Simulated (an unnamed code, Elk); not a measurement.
Convergence of TlI

```xyz
2
Lattice="4.1980 0.0000 0.0000 0.0000 4.1980 0.0000 0.0000 0.0000 4.1980" Properties=species:S:1:pos:R:3 pbc="T T T"
Tl    0.0000    0.0000    0.0000
I     2.0990    2.0990    2.0990
```

Atom numbers follow the list: Tl1, I2.

The cell is COD entry 9008795, as deposited and not checked against the literature; nothing was relaxed.

Spin–orbit coupling is left out, though it moves levels of the heavy atoms by tenths of an eV or more.

Sphere radii of the base run: Tl 2.80, I 2.60 bohr.

Method: DFT, PBE, all-electron APW+lo, Dirac cores, scalar-relativistic bands in Elk 11.2.3 with local patches.

Numerical set-up: a Γ-centred 6×6×6 k mesh, Fermi–Dirac smearing of 0.0272 eV, R·Kmax = 8 on the mean sphere radius, lmax = 10, no spin polarisation; the unnamed code's LAPW agrees with Elk's plain run of this crystal within 0.15 eV in the gap (where the two part, Elk's levels and gaps are left out). One setting is then changed at a time.

```csv
k mesh,free energy less the base's (meV/atom),gap on the mesh (eV),Tl1 1s below the valence-band top (eV),charge in the sphere of Tl1 (e),loops,basis size at Γ
6×6×6 (base),0.0,1.613,85487.12,79.399,17,235
2×2×2,331,1.510,85487.35,79.385,17,235
3×3×3,13.7,3.122,85486.79,79.397,17,235
4×4×4,9.1,1.683,85487.06,79.398,17,235
8×8×8,-1.2,1.659,85487.07,79.399,17,235
```

Wall-clock times with 2 atoms in the input: unnamed code, 26 s, on one thread. Each time covers all that its run computed. Some hosts were shared, so the times are rough. The unnamed code was a development build.
